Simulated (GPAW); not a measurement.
## Equation of state of TiPd under PBEsol+D4

The structure is cubic, space group Pm-3m (No. 221). Conventional cell: a = 3.180 Å, b = 3.180 Å, c = 3.180 Å, α = 90.00°, β = 90.00°, γ = 90.00°. Pd (site symmetry m-3m) has 8 Ti at 2.75 Å as nearest neighbours. Ti (site symmetry m-3m) is surrounded by 8 Pd at 2.75 Å.

The cell was scaled at fixed shape and fractions and run with GPAW, PAW data sets generated for this functional, cutoff 600 eV; PBEsol+D4, k mesh 7 × 7 × 7 on the cell of 2 atoms, fermi-dirac occupations of 0.05 eV, no spin polarisation, no spin-orbit coupling. Energies are those that the program minimises, any entropy of the smearing included. For a metal such a mesh isn't converged to the digits shown.

```tsv
V (Å³/atom)	energy over the lowest row (meV/atom)
15.1140	0.00
15.4356	0.64
15.7571	?
16.0787	21.88
16.4003	41.22
16.7219	65.37
17.0434	93.77
```

Question: Fit the third-order Birch-Murnaghan form, give V0, B0 and B′, and predict the energy left open.

Answer: With y = (V0/V)^(2/3), E = E0 + (9 V0 B0/16) [(y - 1)³ B′ + (y - 1)² (6 - 4y)]. Least squares through the rows shown give V0 = 15.2479 Å³/atom, E0 = -0.64 meV, B0 = 176.8 GPa (1 eV/Å³ = 160.218 GPa) and B′ = 4.69, with a largest miss of 0.07 meV, so B0 and B′ are loose. At V = 15.7571 the form with these constants gives 8.18 meV; the run gave 8.07 meV an atom.

Cost: the PBEsol+D4 equation of state behind this (2 atoms in its input) took 90 s on one thread of Arm Neoverse V2. The host was shared with other jobs.
